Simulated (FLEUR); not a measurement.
Fe: equation of state with LDA

The system is Fe.

```
CELL_PARAMETERS angstrom
0.00000 1.94174 1.96511
1.49844 0.00000 1.96511
1.49844 1.94174 0.00000
ATOMIC_POSITIONS crystal
Fe 0.00000 0.00000 0.00000
```

```yaml
Program: FLEUR MaX-R8.1 (later development tree)
Task: equation of state
Functional: LDA
Potentials_or_basis: all-electron
Basis: FLAPW
Kmax: 4.67 1/bohr
k_mesh: 13 × 13 × 13
Occupations: fermi-dirac, width 0.05 eV
Spin: collinear spin, program default start
```

The equilibrium volume is 10.41 Å³/atom (rough: see the caveat). The bulk modulus at fixed shape and positions is 267 GPa (rough).

Energy against volume, from the lowest point:
| volume (Å³/atom) | energy (meV/atom) |
| --- | --- |
| 10.749 | 0.00 |
| 10.978 | 14.21 |
| 11.435 | 58.95 |
| 11.893 | 120.30 |
| 12.121 | 155.68 |

Caveat: the minimum lies near or beyond the end of the volumes run; the cell was scaled at fixed shape and fractional positions, which overstates the stiffness of a crystal with free parameters, most of all of layers and chains.
